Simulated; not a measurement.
Crystal: Bi2Te2Se.

```
CELL_PARAMETERS angstrom
2.16097 1.24764 10.58557
-2.16097 1.24764 10.58557
0.00000 -2.49527 10.58557
ATOMIC_POSITIONS crystal
Bi 0.39172 0.39172 0.39172
Bi 0.60828 0.60828 0.60828
Te 0.78040 0.78040 0.78040
Te 0.21960 0.21960 0.21960
Se 0.00000 0.00000 0.00000
```

The cell is a database's computed one.

Base run:

```yaml
Program: an electronic-structure code
Functional: PBE
Potentials_or_basis: all-electron LAPW, scalar-relativistic
Cutoff: 190 eV (chosen from the basis error)
Basis_error_allowed: 0.002 eV/atom
k_mesh: 7 × 7 × 7
Occupations: fermi-dirac, width 0.05 eV
Spin: no spin polarisation
```

Its results: band gap on the k mesh 0.47 eV, direct; pressure 0.9 GPa; largest force 0.140 eV/Å.

Task: The run is repeated on the same cell with these changes: functional from PBE to LDA. What comes out?

Result: Band gap on the k mesh 0.37 eV, direct; pressure -2.6 GPa; largest force 0.135 eV/Å.

LDA binds more tightly than PBE, so the same cell stands under less pressure.

Caveats: spin-orbit coupling is left out, which as a rule narrows the gap of such compounds by several tenths of an eV.

Wall-clock times with 5 atoms in the input: LDA band structure, 12 s; PBE band structure, 13 s. They ran on 4 threads of AMD EPYC 9R45 (Zen 5). The times give a sense of scale, and aren't a controlled comparison. The hosts were shared, and the program was a development build.
